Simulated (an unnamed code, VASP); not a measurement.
# One calculation of Mo, two programs

INCAR

```
PREC = Accurate ; ENCUT = 600
EDIFF = 1E-6 ; ISMEAR = 0
SIGMA = 0.1 ; LREAL = False
LASPH = True ; NELM = 80
ALGO = Normal ; ISIF = 3
LWAVE = False ; LCHARG = False
GGA = PS ; IBRION = 2
NSW = 100 ; EDIFFG = -0.002
```

KPOINTS

```
Automatic mesh
0
Gamma
  16 16 16
```

Contents of POSCAR:

```
Mo
1.0
   -1.5659380059      1.5659380059      1.5659380059
    1.5659380059     -1.5659380059      1.5659380059
    1.5659380059      1.5659380059     -1.5659380059
Mo
1
Direct
    0.0000000000      0.0000000000      0.0000000000
```

Input for the unnamed code:

```yaml
crystal:
  lattice:
    - [-1.5659380059, 1.5659380059, 1.5659380059]
    - [1.5659380059, -1.5659380059, 1.5659380059]
    - [1.5659380059, 1.5659380059, -1.5659380059]
  atoms:
    - { symbol: Mo, position: [0.0, 0.0, 0.0] }
basis:
  ecutwfc: 420
kpoints:
  mp_grid: { grid: [16, 16, 16] }
hamiltonian:
  xc: pbesol
  pseudopotentials: { kind: paw, paw: { folder: soft_1 } }
scf:
  occupations: { method: gaussian, width: 0.1 }
output:
  forces: true
  stress: true
  eigenvalues: true
relax:
  adjacent_minimum: "off"
  f_tol: 0.002
  max_steps: 80
  cell: { stress_tol: 0.02 }
```

Alike in both runs: task relaxation of cell and atoms; functional PBEsol; k mesh 16 × 16 × 16; occupations gaussian, width 0.1 eV; no spin polarisation.

|  | VASP | unnamed code |
| --- | --- | --- |
| version | VASP 6.6.1 | unnamed code |
| potentials or method | VASP PAW PBE potentials, release 64 (Mo_sv) | scalar-relativistic, plane waves, PAW |
| plane-wave cutoff (eV) | 600 | 420 |
| valence electrons in the cell | 14 | 14 |

|  | VASP | unnamed code | unnamed code less VASP |
| --- | --- | --- | --- |
| gap on the k mesh at the Fermi level, each at its own relaxed structure (eV) | none | none | - |
| relaxed volume (Å³/atom) | 15.34 | 15.32 | -0.023 |
| relaxed cell length with the largest relative difference (Å) | 2.711 | 2.710 | -0.0013 |

A gap of «none» marks a metal or a gap that the smearing closes. The unnamed code warned: «pseudo_functional_mismatch».

Caveats: the PAW data sets were made with another functional, which shifts forces and pressure a little (VASP).

How long it took:

|  | unnamed code | VASP |
| --- | --- | --- |
| wall time | 3.5 s | not given |
| run on | 3 threads | 1 core |
| processor | Intel Xeon at 2.3 GHz | Intel Xeon Platinum 8375C (Ice Lake) |
| launch command | `dft run input.yaml --threads 3 --pin off --max-ram 6144MiB --backend cpu --events-out ev --progress --plain --runs-dir out` | `mpirun -np 1 vasp_std > vasp.out` |

Each time is that of a single run on a host shared with other jobs, which can slow it. The unnamed code's time covers its whole relaxation, of 4 steps. The unnamed code was a development build.
